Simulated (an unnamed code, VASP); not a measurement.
## MgH in VASP and in the unnamed code

Contents of INCAR:

```
PREC = Accurate
ENCUT = 600
EDIFF = 1E-6
ISMEAR = 0
SIGMA = 0.1
LREAL = F
LASPH = T
NELM = 100
ALGO = Normal
ISIF = 3
LWAVE = F
LCHARG = F
GGA = PE
IBRION = 2
NSW = 90
EDIFFG = -0.025
```

Contents of KPOINTS:

```
regular mesh
0
Gamma
  12 12 8
```

POSCAR

```
MgH
1.0
    3.3888826480      0.0000000000      0.0000000000
   -1.6944413240      2.9348584636      0.0000000000
    0.0000000000      0.0000000000      5.1589827706
Mg H
2 2
Direct
    0.3333333333      0.6666666667      0.2500000000
    0.6666666667      0.3333333333      0.7500000000
    0.3333333333      0.6666666667      0.7500000000
    0.6666666667      0.3333333333      0.2500000000
```

Input for the unnamed code:

```yaml
crystal:
  lattice:
    - [3.388882648, 0.0, 0.0]
    - [-1.694441324, 2.9348584636, 0.0]
    - [0.0, 0.0, 5.1589827706]
  atoms:
    - { symbol: Mg, position: [0.3333333333, 0.6666666667, 0.25] }
    - { symbol: Mg, position: [0.6666666667, 0.3333333333, 0.75] }
    - { symbol: H, position: [0.3333333333, 0.6666666667, 0.75] }
    - { symbol: H, position: [0.6666666667, 0.3333333333, 0.25] }
basis:
  ecutwfc: 420
kpoints:
  mp_grid: { grid: [12, 12, 8] }
hamiltonian:
  xc: pbe
scf:
  occupations: { method: gaussian, width: 0.1 }
output:
  forces: true
  stress: true
  eigenvalues: true
relax:
  adjacent_minimum: "off"
  f_tol: 0.025
  max_steps: 70
  cell: { stress_tol: 0.12 }
```

Alike in both runs: task relaxation of cell and atoms; functional PBE; k mesh 12 × 12 × 8; occupations gaussian, width 0.1 eV; no spin polarisation.

|  | VASP | unnamed code |
| --- | --- | --- |
| version | VASP 6.6.1 | unnamed code |
| potentials or method | VASP PAW PBE potentials, release 64 (Mg, H) | scalar-relativistic, plane waves, PAW |
| plane-wave cutoff (eV) | 600 | 420 |
| valence electrons in the cell | 6 | 22 |

|  | VASP | unnamed code | unnamed code less VASP |
| --- | --- | --- | --- |
| gap on the k mesh at the Fermi level, each at its own relaxed structure (eV) | none | none | - |
| relaxed volume (Å³/atom) | 12.63 | 12.68 | +0.042 |
| relaxed cell length with the largest relative difference (Å) | 3.529 | 3.537 | +0.0084 |
| energy change over the relaxation (meV/atom) | -13 | -12 | +0.2 |

A gap of «none» marks a metal or a gap that the smearing closes. The two sets of potentials don't hold the same shells in valence.

How long it took:

|  | VASP | unnamed code |
| --- | --- | --- |
| wall time | not given | 12 s |
| run on | 1 core | 2 threads |
| processor | Intel Xeon 6975P-C (Granite Rapids) | Arm Neoverse V1 |
| launch command | `mpirun -np 1 vasp_std > vasp.out` | `dft run input.yaml --threads 2 --pin off --max-ram 5120MiB --backend cpu --events-out ev --progress --plain --runs-dir out` |

Each run was timed once on a shared host, so it is rough. The unnamed code's time covers its whole relaxation, of 7 steps. The unnamed code was a development build. These times show the scale of the cost.
